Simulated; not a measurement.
Crystal: HfPd.

```
CELL_PARAMETERS angstrom
3.30558 0.00000 0.00000
0.00000 3.30558 0.00000
0.00000 0.00000 3.30558
ATOMIC_POSITIONS crystal
Hf 0.00000 0.00000 0.00000
Pd 0.50000 0.50000 0.50000
```

The cell comes from a database or a generator and needn't be the stable form of this composition.

* Program: an electronic-structure code
* Task: relaxation of cell and atoms
* Functional: revPBE
* Potentials or basis: all-electron LAPW, scalar-relativistic
* Basis error allowed: 0.001 eV/atom
* k mesh: 8 × 8 × 8
* Occupations: fermi-dirac, width 0.05 eV
* Spin: no spin polarisation

At the start: volume 18.06 Å³/atom.

**Question.** How do energy, volume and symmetry change on relaxing?

**Answer.** Over 4 steps the energy falls by 14.5 meV/atom and the volume is 18.81 Å³/atom (+4.2 %); space group Pm-3m (No. 221, to 0.05 Å).

The path:
| step | energy change (eV) | largest force (eV/Å) | volume (Å³) |
| --- | --- | --- | --- |
| 1 | 0.0000 | 0.0000 | 36.12 |
| 2 | -0.0283 | 0.0000 | 37.88 |
| 3 | -0.0290 | 0.0000 | 37.63 |
| 4 | -0.0290 | 0.0000 | 37.63 |

Final structure:
```cif
data_structure
_symmetry_space_group_name_H-M 'P 1'
_symmetry_Int_Tables_number 1
_cell_length_a 3.3509
_cell_length_b 3.3509
_cell_length_c 3.3509
_cell_angle_alpha 90.000
_cell_angle_beta 90.000
_cell_angle_gamma 90.000
_cell_volume 37.63
loop_
_atom_site_label
_atom_site_type_symbol
_atom_site_fract_x
_atom_site_fract_y
_atom_site_fract_z
_atom_site_occupancy
Hf1 Hf 0.00000 0.00000 0.00000 1
Pd1 Pd 0.50000 0.50000 0.50000 1
```

Cost: the revPBE cell relaxation behind this (2 atoms in its input) took 60 s of wall time on one thread of Arm Neoverse V2, with a peak memory of 0.37 GiB. The command was `dft run input.yaml --threads 1 --pin off --max-ram 3072MiB --backend cpu --events-out ev --progress --plain --runs-dir out`. The host was shared, so the time is rough. The program was a development build.
